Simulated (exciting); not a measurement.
# LaSb (Fm-3m) in exciting: single point with PBE

Aim: the single point of LaSb with PBE.

Everything below comes from runs of exciting sodium. Logs are shortened: lines on timing, memory, paths and dates and some standing lists are left out, and cuts for length are marked.

## 1. The crystal as given

The structure is cubic, space group Fm-3m (No. 225). Conventional cell: a = 6.490 Å, b = 6.490 Å, c = 6.490 Å, α = 90.00°, β = 90.00°, γ = 90.00°. La (site symmetry m-3m) is surrounded by 6 Sb at 3.25 Å. Sb (site symmetry m-3m) is surrounded by 6 La at 3.25 Å.

## 2. Single point, PBE

input.xml reads:

```xml
<input>
  <title>LaSb</title>
  <structure speciespath="./" tshift="false">
    <crystal scale="1">
      <basevect>8.672185641118 0.000000000000 0.000000000000</basevect>
      <basevect>4.336092820559 7.510333071634 0.000000000000</basevect>
      <basevect>4.336092820559 2.503444357211 7.080809925102</basevect>
    </crystal>
    <species speciesfile="La.xml" rmt="2.3">
      <atom coord="0.000000000000 0.000000000000 0.000000000000"/>
    </species>
    <species speciesfile="Sb.xml" rmt="2.3">
      <atom coord="0.500000000000 0.500000000000 0.500000000000"/>
    </species>
  </structure>
  <groundstate do="fromscratch" ngridk="7 7 7" rgkmax="9.5" gmaxvr="14" lmaxapw="10" lmaxmat="10" lmaxvr="8" xctype="GGA_PBE" stype="Gaussian" swidth="0.00183747" nempty="16" ValenceRelativity="iora*" epsengy="1e-05" epspot="1e-05" maxscl="60" tforce="true" outputlevel="normal"/>
</input>
```

Potentials or basis: all-electron LAPW+lo, shipped species files, valence relativity iora*.

Command:

```
$ OMP_NUM_THREADS=1 exciting_smp
```

INFO.OUT:

```text
================================================================================
EXCITING SODIUM started
[... 10 lines left out ...]

 Lattice vectors (cartesian) :
      8.6721856411      0.0000000000      0.0000000000
      4.3360928206      7.5103330716      0.0000000000
      4.3360928206      2.5034443572      7.0808099251

 Reciprocal lattice vectors (cartesian) :
      0.7245215413     -0.4183027069     -0.2957846806
      0.0000000000      0.8366054138     -0.2957846806
      0.0000000000      0.0000000000      0.8873540419

 Unit cell volume                           :     461.1802498107
 Brillouin zone volume                      :       0.5378595756

 Species :    1 (La)
     parameters loaded from                 :    La.xml
     name                                   :    lanthanum
     nuclear charge                         :     -57.00000000
     electronic charge                      :      57.00000000
     atomic mass                            :  253209.23640000
     muffin-tin radius                      :       2.30000000
     # of radial points in muffin-tin       :     450

     atomic positions (lattice) :
       1 :   0.00000000  0.00000000  0.00000000

 Species :    2 (Sb)
     parameters loaded from                 :    Sb.xml
     name                                   :    antimony
     nuclear charge                         :     -51.00000000
     electronic charge                      :      51.00000000
     atomic mass                            :  221954.90190000
     muffin-tin radius                      :       2.30000000
     # of radial points in muffin-tin       :     400

     atomic positions (lattice) :
       1 :   0.50000000  0.50000000  0.50000000

 Total number of atoms per unit cell        :       2

 Spin treatment                             :    spin-unpolarised

 Number of Bravais lattice symmetries       :      48
 Number of crystal symmetries               :      48

 k-point grid                               :       7    7    7
 Total number of k-points                   :      20
[... 34 lines left out ...]

 Using multisecant Broyden potential mixing
[... 6 lines left out ...]
* Groundstate module started                                                   *
********************************************************************************
 Output level for this task is set to normal

++++++++++++++++++++++++++++++++++++++++++++++++++++++++++++++++++++++++++++++++
[... 5 lines left out ...]
+ SCF iteration number :    1                                                  +
++++++++++++++++++++++++++++++++++++++++++++++++++++++++++++++++++++++++++++++++
 Total energy                               :    -14983.59438259
 _______________________________________________________________
 Fermi energy                               :         0.25870280
 Kinetic energy                             :     15934.20164612
 Coulomb energy                             :    -30542.84851146
 Exchange energy                            :      -369.05633579
 Correlation energy                         :        -5.89118146
[... 357 lines left out ...]
 RMS change in effective potential (target) :  0.452991E-08  ( 0.100000E-04)
 Absolute change in total energy   (target) :  0.152014E-05  ( 0.100000E-04)
 Charge distance                   (target) :  0.878015E-09  ( 0.100000E-04)
 Abs. change in max-nonIBS-force   (target) :   0.00000      ( 0.500000E-04)

++++++++++++++++++++++++++++++++++++++++++++++++++++++++++++++++++++++++++++++++
| Convergency criteria checked for the last 2 iterations                       +
| Convergence targets achieved. Performing final SCF iteration                 +
++++++++++++++++++++++++++++++++++++++++++++++++++++++++++++++++++++++++++++++++
 Total energy                               :    -14981.39829777
 _______________________________________________________________
 Fermi energy                               :         0.26777714
 Kinetic energy                             :     15935.30616064
 Coulomb energy                             :    -30541.77676184
 Exchange energy                            :      -369.03510978
 Correlation energy                         :        -5.89258678

 DOS at Fermi energy (states/Ha/cell)       :        17.60313093

 Electron charges :
     core                                   :        82.00000000
     core leakage                           :         0.00705295
     valence                                :        26.00000000
     interstitial                           :         6.48680545
     charge in muffin-tin spheres :
                  atom     1    La          :        53.24505566
                  atom     2    Sb          :        48.26813889
     total charge in muffin-tins            :       101.51319455
     total charge                           :       108.00000000

++++++++++++++++++++++++++++++++++++++++++++++++++++++++++++++++++++++++++++++++
+ Self-consistent loop stopped                                                 +
++++++++++++++++++++++++++++++++++++++++++++++++++++++++++++++++++++++++++++++++
 STATE.OUT is written

--------------------------------------------------------------------------------
- Writing atomic positions and forces                                          -
--------------------------------------------------------------------------------

 Atomic positions (lattice) :
 atom     1  La  :     0.00000000    0.00000000    0.00000000
 atom     2  Sb  :     0.50000000    0.50000000    0.50000000

 Total atomic forces including IBS (cartesian) :
 atom     1  La  :    -0.00000000   -0.00000000    0.00000000
 atom     2  Sb  :     0.00000000    0.00000000   -0.00000000

 Atomic force components including IBS (cartesian) :
 atom     1  La  :     0.00000000    0.00000000    0.00000000   HF force
                 :    -0.00000000   -0.00000000    0.00000000   core correction
                 :     0.00000000    0.00000000    0.00000000   IBS correction
 atom     2  Sb  :    -0.00000000   -0.00000000   -0.00000000   HF force
                 :     0.00000000    0.00000000   -0.00000000   core correction
                 :    -0.00000000   -0.00000000   -0.00000000   IBS correction

********************************************************************************
* Groundstate module stopped                                                   *
********************************************************************************

--------------------------------------------------------------------------------
- CAUTION! Warnings have been written in file WARNING.OUT !                    -
--------------------------------------------------------------------------------
================================================================================
| EXCITING SODIUM stopped                                                      =
================================================================================
```

It took 2 min on 1 thread of Arm Neoverse V2, shared host; peak memory 0.16 GiB.

What came out:

| Item | Value |
| --- | --- |
| Free energy | -407664.6164 eV |
| Band gap on the k mesh | none (metal or under the smearing width) |
| All electrons inside the program's atomic spheres | La 53.25; Sb 48.27 (radii La 2.3, Sb 2.3 bohr) |
